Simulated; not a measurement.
## BaO$_{2}$: all-electron results

```xyz
3
Lattice="-1.9008 1.9008 3.3893 1.9008 -1.9008 3.3893 1.9008 1.9008 -3.3893" Properties=species:S:1:pos:R:3 pbc="T T T"
Ba    0.0000    0.0000    0.0000
O     0.0000    0.0000    2.6484
O     0.0000    0.0000    4.1302
```

Atom numbers follow the list: Ba1, O2, O3.

The cell is COD entry 2001842, as deposited and not checked against the literature; nothing was relaxed.

Spin–orbit coupling is left out, though it moves levels of the heavy atoms by tenths of an eV or more.

All numbers are computed: DFT, PBE, all-electron LAPW, scalar-relativistic; DFT, PBE, PAW with the program's default frozen-core files, scalar-relativistic; DFT, PBE, all-electron PAW with datasets made for the crystal, scalar-relativistic.

For LAPW: a Γ-centred 10×10×10 k mesh, Fermi–Dirac smearing of 0.01 eV, basis error target 1 meV/atom, no spin polarisation. PAW takes a cutoff of 420 eV at this cell. The crystal-made all-electron datasets (AE datasets) take a cutoff of 860 eV at this cell. The runs share mesh, smearing and spin set-up. Values come from LAPW unless marked.

No spin–orbit coupling: at heavy atoms the gradients can be off by tens of per cent for that reason.

```json
{"Bader charges (from the PAW run)": "Ba1 +1.57, O2 -0.78 e", "Volume per atom": "110.2 bohr³"}
```

Question: Predict this quantity. Pressure at this cell.

Answer: 2.93 GPa.

Question: Give the computed value. Largest force.

Answer: 0.076 eV/Å on O2.

Question: Field gradients Vzz (crystal-made datasets): what does the calculation give?

Answer: Ba1 -2.06 (η = 0.00), O2 28.15 (η = 0.00) in 10²¹ V/m².

Question: Give the computed value. Löwdin charges (with 0.33 e of the cell spilling out of the atomic basis, so their sizes and signs hang on that basis).

Answer: Ba1 1.80, O2 -0.73 e.

Question: Stress xx, yy, zz (compression positive): what does the calculation give?

Answer: 2.54, 2.54, 3.71 GPa.

Question: Give the computed value. Band gap.

Answer: 2.26 eV, direct at M (0.5, 0.5, -0.5).

Timing: 3 timed runs behind this (inputs of 3 atoms) took 21 s to 2.7 min of wall time each, on one thread (processor not recorded). The program was a development build.
